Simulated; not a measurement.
Could Al2Ru exist in this structure?

Plane-wave DFT with scalar-relativistic PAW potentials. The crystal relaxes under PBE to I4/mmm with a = 3.150 Å, c = 8.474 Å, 14.01 Å³/atom. No spin polarisation. Whether it is the stable form of this composition wasn't checked.

```cif
data_structure
_symmetry_space_group_name_H-M 'I4/mmm'
_symmetry_Int_Tables_number 139
_cell_length_a 3.1497
_cell_length_b 3.1497
_cell_length_c 8.4745
_cell_angle_alpha 90.000
_cell_angle_beta 90.000
_cell_angle_gamma 90.000
_cell_volume 84.07
loop_
_atom_site_label
_atom_site_type_symbol
_atom_site_symmetry_multiplicity
_atom_site_Wyckoff_symbol
_atom_site_fract_x
_atom_site_fract_y
_atom_site_fract_z
_atom_site_occupancy
Al1 Al 4 e 0.50000 0.50000 0.15936 1
Ru1 Ru 2 a 0.00000 0.00000 0.00000 1
```

Question: Test it against the elements, against displacements at the zone centre and against strain.

Answer:
- Energy over the elements: -0.660 eV/atom (PBE, standard states in the same functional, gases uncorrected)
- Optical modes at Γ: all 6 real, 254 to 449 cm⁻¹ (LDA, no gap at this level, so no LO-TO term)
- Least eigenvalue of the elastic tensor: 135 GPa (LDA, smearing 0.15 eV on a cell relaxed with it; where the run has no gap this value hangs on mesh and smearing)

It passes all three tests. So it is a local minimum against everything tried and bound against the elements. Modes at other wave vectors, other structures and decomposition into other compounds weren't tested here. The modes and the tensor belong to cells relaxed at their own level (13.38 Å³/atom for the tensor), not to the cell shown; modes and shear constants soften as a cell grows, so the larger cell shown may fail a test that the smaller one passes.

Run times: 7 timed runs behind this took 0.89 s to 5.1 min of wall time each (median 6.2 s), on 1 to 4 threads of AMD EPYC 9R45 (Zen 5) or Arm Neoverse V2 (where recorded). Among them: PBE cell relaxation (3 atoms), 65 s on one thread; LDA phonon run, 87 s on one thread; LDA elastic-constant run (3 atoms), 5.1 min on one thread. The times give a sense of scale, and aren't a controlled comparison. Some hosts were shared, and the program was a development build.
